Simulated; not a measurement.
Input and steps of a relaxation of cell and atoms on Bi2Te2Se (R-3m) from a database structure (r2SCAN+rVV10). The starting cell comes from a relaxation with PBE-D3(BJ).

```yaml
crystal:
  lattice:
    - [2.1489549808, 1.2406997366, 9.9136118345]
    - [-2.1489549808, 1.2406997366, 9.9136118345]
    - [0.0, -2.4813994732, 9.9136118345]
  atoms:
    - { symbol: Bi, position: [0.6050775615, 0.6050775615, 0.6050775615] }
    - { symbol: Bi, position: [0.3949224385, 0.3949224385, 0.3949224385] }
    - { symbol: Te, position: [0.2121220833, 0.2121220833, 0.2121220833] }
    - { symbol: Te, position: [0.7878779167, 0.7878779167, 0.7878779167] }
    - { symbol: Se, position: [0.0, 0.0, 0.0] }
kpoints:
  mp_grid: { grid: [6, 6, 6] }
hamiltonian:
  xc: r2scan
  dispersion: rvv10
scf:
  occupations: { method: fermi_dirac, width: 0.02 }
relax:
  f_tol: 0.005
  cell: {}
output:
  write_density: true
  write_potential: true
  elf: true
  volumetric_format: npy
```

The trajectory has 6 recorded frames, each with fractional positions and then forces in eV/Å along x, y and z. Some frames, the last among them, repeat a geometry solved again on a basis re-selected at its cell; pressure is positive in compression.

Step 1: energy 0.0 meV/atom from step 1, largest force component 0.237 eV/Å, pressure +0.64 GPa; a = 10.219 Å, b = 10.219 Å, c = 10.219 Å, α = 24.28°, β = 24.28°, γ = 24.28°
```
Bi 0.6051 0.6051 0.6051     0.000   0.000  -0.099
Bi 0.3949 0.3949 0.3949     0.000   0.000   0.099
Te 0.2121 0.2121 0.2121     0.000   0.000   0.237
Te 0.7879 0.7879 0.7879     0.000   0.000  -0.237
Se 0.0000 0.0000 0.0000     0.000   0.000   0.000
```

Step 2: energy -4.6 meV/atom from step 1, largest force component 0.139 eV/Å, pressure -0.01 GPa; a = 10.318 Å, b = 10.318 Å, c = 10.318 Å, α = 24.26°, β = 24.26°, γ = 24.26°
```
Bi 0.6054 0.6054 0.6054     0.000   0.000   0.139
Bi 0.3946 0.3946 0.3946     0.000   0.000  -0.139
Te 0.2146 0.2146 0.2146     0.000   0.000  -0.030
Te 0.7854 0.7854 0.7854     0.000   0.000   0.030
Se 0.0000 0.0000 0.0000     0.000   0.000   0.000
```

Q: How does the relaxation go on, and where does it end?

A:
Step 3: energy -6.5 meV/atom from step 1, largest force component 0.025 eV/Å, pressure -0.06 GPa; a = 10.425 Å, b = 10.425 Å, c = 10.425 Å, α = 23.93°, β = 23.93°, γ = 23.93°
```
Bi 0.6063 0.6063 0.6063     0.000   0.000  -0.005
Bi 0.3937 0.3937 0.3937     0.000   0.000   0.005
Te 0.2154 0.2154 0.2154     0.000   0.000   0.025
Te 0.7846 0.7846 0.7846     0.000   0.000  -0.025
Se 0.0000 0.0000 0.0000     0.000   0.000   0.000
```

Step 4: energy -7.0 meV/atom from step 1, largest force component 0.015 eV/Å, pressure -0.07 GPa; a = 10.553 Å, b = 10.553 Å, c = 10.553 Å, α = 23.58°, β = 23.58°, γ = 23.58°
```
Bi 0.6070 0.6070 0.6070     0.000   0.000  -0.015
Bi 0.3930 0.3930 0.3930     0.000   0.000   0.015
Te 0.2167 0.2167 0.2167     0.000   0.000  -0.011
Te 0.7833 0.7833 0.7833     0.000   0.000   0.011
Se 0.0000 0.0000 0.0000     0.000   0.000   0.000
```

Step 5: energy -7.1 meV/atom from step 1, largest force component 0.005 eV/Å, pressure -0.01 GPa; a = 10.569 Å, b = 10.569 Å, c = 10.569 Å, α = 23.49°, β = 23.49°, γ = 23.49°
```
Bi 0.6068 0.6068 0.6068     0.000   0.000   0.005
Bi 0.3932 0.3932 0.3932     0.000   0.000  -0.005
Te 0.2164 0.2164 0.2164     0.000   0.000  -0.001
Te 0.7836 0.7836 0.7836     0.000   0.000   0.001
Se 0.0000 0.0000 0.0000     0.000   0.000   0.000
```

Step 6: energy -7.3 meV/atom from step 1, largest force component 0.005 eV/Å, pressure -0.01 GPa; a = 10.569 Å, b = 10.569 Å, c = 10.569 Å, α = 23.49°, β = 23.49°, γ = 23.49°
```
Bi 0.6068 0.6068 0.6068     0.000   0.000   0.005
Bi 0.3932 0.3932 0.3932     0.000   0.000  -0.005
Te 0.2164 0.2164 0.2164     0.000   0.000  -0.001
Te 0.7836 0.7836 0.7836     0.000   0.000   0.001
Se 0.0000 0.0000 0.0000     0.000   0.000   0.000
```

In 5 steps the volume changed by +3.9 %; between the first SCF and the last, each on a basis chosen for its cell, the energy fell by 7.3 meV an atom. Final cell: the symmetry is R-3m (No. 166, trigonal); conventional cell a = 4.303 Å, c = 30.820 Å, 32.95 Å³ an atom. Bi is surrounded by 3 Te at 3.04 Å and 3 Se at 3.10 Å; Te is surrounded by 3 Bi at 3.04 Å; Se is surrounded by 6 Bi at 3.10 Å.

Run as `dft run input.yaml --threads 4 --pin off --max-ram 5529MiB --backend cpu --events-out ev --progress --plain --runs-dir out`. It took 63 s on 4 threads of Arm Neoverse V2, with other jobs on the host; peak host memory 1.2 GiB.

(Simulation; spin polarisation is off.)
